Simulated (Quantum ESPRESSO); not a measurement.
CdH2O2:

```xyz
5
Lattice="3.8398 0.0000 0.0000 -1.9199 3.3254 0.0000 0.0000 0.0000 4.4414" Properties=species:S:1:pos:R:3 pbc="T T T"
Cd    0.0000    2.2169    4.3850
O     1.9199    1.1085    0.9411
O     0.0000    0.0000    3.4918
H     1.9199    1.1085    1.9182
H     0.0000    0.0000    0.0359
```

The cell comes from a database or a generator and needn't be the stable form of this composition.

```yaml
Program: Quantum ESPRESSO 7.5
Task: single point
Functional: PBE
Potentials_or_basis: SSSP 1.3 efficiency PBE
Cutoff: 816 eV
Density_cutoff: 6531 eV
k_mesh: 8 × 8 × 6
Occupations: fermi-dirac, width 0.05 eV
Spin: no spin polarisation
```

On this cell: pressure -1.2 GPa; largest force 0.309 eV/Å; band gap on the k mesh 1.22 eV, indirect (least direct gap 1.73 eV).

The same run follows on a disturbed copy (atoms moved at random, drawn with an rms of 0.05 Å):

```
CELL_PARAMETERS angstrom
3.83982 0.00000 0.00000
-1.91991 3.32538 0.00000
0.00000 0.00000 4.44139
ATOMIC_POSITIONS crystal
Cd 0.32732 0.66417 0.97982
O 0.68154 0.32551 0.20112
O 0.00608 0.00411 0.78846
H 0.66579 0.33065 0.42661
H 0.99059 0.97986 0.00745
```

Task: What does the disturbed cell give?

Result: The energy moves by +5.8 meV/atom; pressure -1.0 GPa; largest force 1.282 eV/Å; band gap on the k mesh 1.19 eV, indirect (least direct gap 1.68 eV).

Forces on the atoms (eV/Å):
```
Cd   0.265 -0.125 -0.078
O   -0.325  0.079  1.238
O   -0.014 -0.067 -0.248
H    0.167 -0.029 -1.239
H   -0.094  0.141  0.328
```

Stress tensor (GPa, compression positive):
```
 0.80 -0.38  0.19
-0.38 -1.61  0.23
 0.19  0.23 -2.21
```

A k mesh can miss the band edges.

Cost: of two timed runs behind this (PBE single point; inputs of 5 atoms), the shorter needed 51 s of wall time and the longer 3.3 min, on one thread of Arm Neoverse V2 or Intel Xeon Platinum 8259CL (Skylake/Cascade Lake). Launch command of the longer: `OMP_NUM_THREADS=1 pw.x -in pw.in > pw.out`. The hosts were shared with other jobs.
